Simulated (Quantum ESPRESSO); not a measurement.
A calculation with Quantum ESPRESSO 7.5 of CuNiAu (ASE script, Cartesian positions):

File run.py:

```python
import numpy as np
from ase.calculators.espresso import Espresso, EspressoProfile
from ase.io import read

atoms = read('CuNiAu.xyz')
atoms.set_initial_magnetic_moments([0.0, 0.6, 1.0])

input_data = {
    'control': {'calculation': 'scf', 'prefix': 'pwscf', 'outdir': './tmp', 'tprnfor': True, 'tstress': True, 'disk_io': 'nowf'},
    'system': {'ecutwfc': 56.0, 'ecutrho': 448.0, 'nbnd': 36, 'occupations': 'smearing', 'smearing': 'fd', 'degauss': 0.00367493, 'nspin': 2},
    'electrons': {'conv_thr': 6e-10, 'electron_maxstep': 120, 'mixing_beta': 0.3},
}
pseudopotentials = {'Au': 'au_pbesol_v1.uspp.F.UPF', 'Ni': 'ni_pbesol_v1.4.uspp.F.UPF', 'Cu': 'cu_pbesol_v1.2.uspp.F.UPF'}
profile = EspressoProfile(command='mpirun -n 2 pw.x -nk 2', pseudo_dir='pseudo')
dft = Espresso(profile=profile, input_data=input_data, pseudopotentials=pseudopotentials, kpts=(11, 11, 4), koffset=(0, 0, 0))
atoms.calc = dft

print(f'energy {atoms.get_potential_energy():.8f} eV')
print('forces (eV/A)')
print(np.round(atoms.get_forces(), 6))
print('stress (eV/A^3, Voigt)')
print(np.round(atoms.get_stress(), 8))
print(f'Fermi level {dft.get_fermi_level():.4f} eV')
```

The input CuNiAu.xyz:

```xyz
3
Lattice="2.7458229106 0.0000000000 0.0000000000 -1.3729114553 2.3779523948 0.0000000000 0.0000000000 0.0000000000 6.3409791168" Properties=species:S:1:pos:R:3 pbc="T T T"
Au    -0.0000000001      1.5853015966      6.3273840576
Cu     0.0000000000      0.0000000000      2.2251954146
Ni     1.3729114554      0.7926507982      4.1293787614
```

Potentials or basis: GBRV 1.5 PBEsol.

Run with:

```console
$ OMP_NUM_THREADS=1 python run.py
```

The cell comes from a database or a generator and needn't be the stable form of this composition.

Task: Write the same calculation in another form: native input, structure typed inline.

Result: As run:

The input pw.in:

```
&CONTROL
  calculation = 'scf'
  prefix = 'pwscf'
  outdir = './tmp'
  pseudo_dir = './pseudo'
  tprnfor = .true.
  tstress = .true.
  disk_io = 'low'
/
&SYSTEM
  ibrav = 0
  celldm(1) = 8
  nat = 3
  ntyp = 3
  ecutwfc = 56
  ecutrho = 448
  nbnd = 36
  occupations = 'smearing'
  smearing = 'fd'
  degauss = 0.00367493
  nspin = 2
  starting_magnetization(1) = 0
  starting_magnetization(2) = 0.0316
  starting_magnetization(3) = 0.0556
/
&ELECTRONS
  conv_thr = 6d-10
  electron_maxstep = 120
  mixing_beta = 0.3
/
ATOMIC_SPECIES
Au   196.9666 au_pbesol_v1.uspp.F.UPF
Cu    63.5460 cu_pbesol_v1.2.uspp.F.UPF
Ni    58.6934 ni_pbesol_v1.4.uspp.F.UPF
CELL_PARAMETERS alat
  0.6486066609696   0.0000000000000   0.0000000000000
 -0.3243033304848   0.5617098454462   0.0000000000000
  0.0000000000000   0.0000000000000   1.4978392365904
ATOMIC_POSITIONS crystal
Au     0.3333333333    0.6666666667    0.9978560000
Cu     0.0000000000    0.0000000000    0.3509230000
Ni     0.6666666667    0.3333333333    0.6512210000
K_POINTS automatic
11 11 4 0 0 0
```

The input pp_density.in:

```
&INPUTPP
  prefix = 'pwscf'
  outdir = './tmp'
  filplot = 'density.dat'
  plot_num = 0
/
&PLOT
  nfile = 1
  filepp(1) = 'density.dat'
  iflag = 3
  output_format = 6
  fileout = 'density.cube'
/
```

Contents of pp_potential.in:

```
&INPUTPP
  prefix = 'pwscf'
  outdir = './tmp'
  filplot = 'potential.dat'
  plot_num = 11
/
&PLOT
  nfile = 1
  filepp(1) = 'potential.dat'
  iflag = 3
  output_format = 6
  fileout = 'potential.cube'
/
```

The input pp_spin.in:

```
&INPUTPP
  prefix = 'pwscf'
  outdir = './tmp'
  filplot = 'spin.dat'
  plot_num = 6
/
&PLOT
  nfile = 1
  filepp(1) = 'spin.dat'
  iflag = 3
  output_format = 6
  fileout = 'spin.cube'
/
```

Potentials or basis: GBRV 1.5 PBEsol.

Command:

```console
$ OMP_NUM_THREADS=1 mpirun -n 2 pw.x -nk 2 -in pw.in > pw.out
$ OMP_NUM_THREADS=1 mpirun -n 1 pp.x -in pp_density.in > pp_density.out
$ OMP_NUM_THREADS=1 mpirun -n 1 pp.x -in pp_potential.in > pp_potential.out
$ OMP_NUM_THREADS=1 mpirun -n 1 pp.x -in pp_spin.in > pp_spin.out
```

Both were run:

|  | ASE script, Cartesian positions | native input, structure typed inline |
| --- | --- | --- |
| Pressure | -7.5 GPa | -7.5 GPa |
| Largest force | 0.050 eV/Å | 0.050 eV/Å |
| Band gap on the k mesh | none (metal or under the smearing width) | none (metal or under the smearing width) |
| Net moment | 0.00 μB per cell | 0.00 μB per cell |
| Absolute moment | 0.00 μB per cell | 0.00 μB per cell |
| Valence electrons inside the program's atomic spheres | Au 8.95; Cu 17.59; Ni 16.56 | Au 8.95; Cu 17.59; Ni 16.56 |

Keys that steer only the numerical path or the files written may differ.

Run times: of two timed runs behind this (PBEsol single point; inputs of 3 atoms), the shorter took 2.4 min of wall time and the longer 2.5 min, on 2 MPI ranks of Arm Neoverse V2. The hosts were shared with other jobs.
